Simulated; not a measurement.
SnS (Fm-3m), random displacements

Method: DFT PBE+D3(BJ), scalar-relativistic, plane waves, PAW. The runs took a 420 eV cutoff, a Γ-centred 6×6×6 mesh and Gaussian smearing (0.02 eV). No spin polarisation. Energies are free energies at this smearing, counted from the undisturbed cell; pressure is positive in compression.

Zero of the scan (as given, not relaxed at this level; this rock-salt form isn't the usual structure):

```
CELL_PARAMETERS angstrom
5.80000 0.00000 0.00000
0.00000 -5.80000 0.00000
0.00000 0.00000 -5.80000
ATOMIC_POSITIONS crystal
Sn 0.50000 0.00000 0.00000
Sn 0.00000 0.50000 0.00000
Sn 0.00000 0.00000 0.50000
Sn 0.50000 0.50000 0.50000
S 0.00000 0.50000 0.50000
S 0.50000 0.00000 0.50000
S 0.50000 0.50000 0.00000
S 0.00000 0.00000 0.00000
```

The atoms are displaced (Å, in the unstrained cell):

```csv
atom,ux,uy,uz
Sn1,0.118,-0.010,0.054
Sn2,0.002,-0.020,-0.041
Sn3,-0.040,-0.044,-0.067
Sn4,-0.058,0.051,0.085
S5,0.024,-0.047,0.034
S6,-0.116,-0.001,0.061
S7,0.001,0.065,0.135
S8,0.070,0.006,-0.263
```

The cell is not strained.

Question: What are the energy change, the stress and the forces?

Answer: ΔE = 8.4 meV/atom; stress (xx, yy, zz, yz, xz, xy; compression positive) (-0.77, -0.84, -0.32, -0.08, -0.30, -0.08) GPa; gap on the mesh 0.23 eV.
```
atom Fx (eV/Å) Fy Fz
 Sn1      -0.18   0.00  -0.11
 Sn2       0.07   0.00  -0.02
 Sn3       0.14   0.07   0.13
 Sn4      -0.02  -0.07  -0.09
  S5       0.00   0.07   0.00
  S6       0.10  -0.04  -0.05
  S7       0.01   0.00  -0.09
  S8      -0.12  -0.03   0.21
```

Cost: 1 run of about 1.4 core-minutes, on Intel Xeon Processor @ 2.70GHz (shared hosts).